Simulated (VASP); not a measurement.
# KBr: G0W0 on PBE, bands on a path

KBr, Fm-3m (no. 225), 2 atoms in the cell. PBE, GW bands on a path; PAW potentials Br_GW, K_sv_GW (PBE set).

GW scheme: G0W0; Iterations: 1; Orbital cutoff (eV): 300; Response cutoff (eV): 130; Empty bands, in units of the plane waves under the response cutoff: 1; Frequency points: 96.

## Input

INCAR.step1:
```
SYSTEM = KBr
PREC = Accurate ; ENCUT = 300
ISMEAR = 0 ; SIGMA = 0.05
LASPH = .TRUE. ; LREAL = .FALSE.
GGA = PE ; ALGO = Normal
EDIFF = 1E-8 ; NELM = 150
LWAVE = .TRUE. ; LCHARG = .FALSE.
KPAR = 4
```

INCAR.step2, as INCAR.step1 but for:
```
- ALGO = Normal
- NELM = 150
+ ALGO = Exact
+ NELM = 1
+ ISTART = 1
+ NBANDS = 252
+ LOPTICS = .TRUE.
```

INCAR.step3:
```
SYSTEM = KBr
PREC = Accurate ; ENCUT = 300
ISMEAR = 0 ; SIGMA = 0.05
LASPH = .TRUE. ; LREAL = .FALSE.
GGA = PE ; ALGO = EVGW0
NBANDS = 252 ; NBANDSGW = 16
ENCUTGW = 130 ; NOMEGA = 96
PRECFOCK = Fast ; ISTART = 1
LWAVE = .FALSE. ; LCHARG = .FALSE.
NELMGW = 1 ; OMEGAMAX = 20
KPAR = 4
```

KPOINTS:
```
k-points
0
Gamma
  4 4 4
```

KPOINTS_OPT:
```
path GXWKGLUWLK,UX
12
line-mode
reciprocal
 0.0000000000  0.0000000000  0.0000000000  G
 0.5000000000  0.0000000000  0.5000000000  X

 0.5000000000  0.0000000000  0.5000000000  X
 0.5000000000  0.2500000000  0.7500000000  W

 0.5000000000  0.2500000000  0.7500000000  W
 0.3750000000  0.3750000000  0.7500000000  K

 0.3750000000  0.3750000000  0.7500000000  K
 0.0000000000  0.0000000000  0.0000000000  G

 0.0000000000  0.0000000000  0.0000000000  G
 0.5000000000  0.5000000000  0.5000000000  L

 0.5000000000  0.5000000000  0.5000000000  L
 0.6250000000  0.2500000000  0.6250000000  U

 0.6250000000  0.2500000000  0.6250000000  U
 0.5000000000  0.2500000000  0.7500000000  W

 0.5000000000  0.2500000000  0.7500000000  W
 0.5000000000  0.5000000000  0.5000000000  L

 0.5000000000  0.5000000000  0.5000000000  L
 0.3750000000  0.3750000000  0.7500000000  K

 0.6250000000  0.2500000000  0.6250000000  U
 0.5000000000  0.0000000000  0.5000000000  X
```

POSCAR:
```
KBr
1.0
    0.0000000000      3.3000000000      3.3000000000
    3.3000000000      0.0000000000      3.3000000000
    3.3000000000      3.3000000000      0.0000000000
Br K
1 1
Direct
    0.5000000000      0.5000000000      0.5000000000
    0.0000000000      0.0000000000      0.0000000000
```

Commands (each step's output is kept before the next begins):
```
cat potpaw_PBE.64/Br_GW/POTCAR potpaw_PBE.64/K_sv_GW/POTCAR > POTCAR
cp INCAR.step1 INCAR
mpirun -np 4 vasp_std > vasp.out
rm KPOINTS_OPT
cp INCAR.step2 INCAR
mpirun -np 4 vasp_std > vasp.out
cp INCAR.step3 INCAR
mpirun -np 4 vasp_std > vasp.out
```

## Result

- Quasiparticle gap on the path (eV): 6.99
- Starting gap on the path (eV): 4.43
- Direct quasiparticle gap on the path (eV): 6.99
- Direct starting gap on the path (eV): 4.43
- Correction of the gap between the band edges on the mesh (eV): 2.56
- Shift of the valence top (eV): -1.95
- Shift of the conduction bottom (eV): 0.61

Band edges at the points of the path that lie on the mesh, from the valence top (eV):

| point | highest filled, start | highest filled, quasiparticle | lowest empty, start | lowest empty, quasiparticle |
|---|---|---|---|---|
| G | 0.00 | 0.00 | 4.43 | 6.99 |
| X | -0.29 | -0.32 | 5.87 | 8.70 |
| W | -0.54 | -0.60 | 7.39 | 10.34 |
| L | -0.33 | -0.35 | 6.58 | 9.16 |

The bands on the path are those of PBE moved by quasiparticle shifts. At path points that lie on the mesh the shifts are the computed ones, and between them they are interpolated.

VASP 6.6.1 took 45 s on 4 cores (Intel Xeon 6975P-C (Granite Rapids)), a shared host.
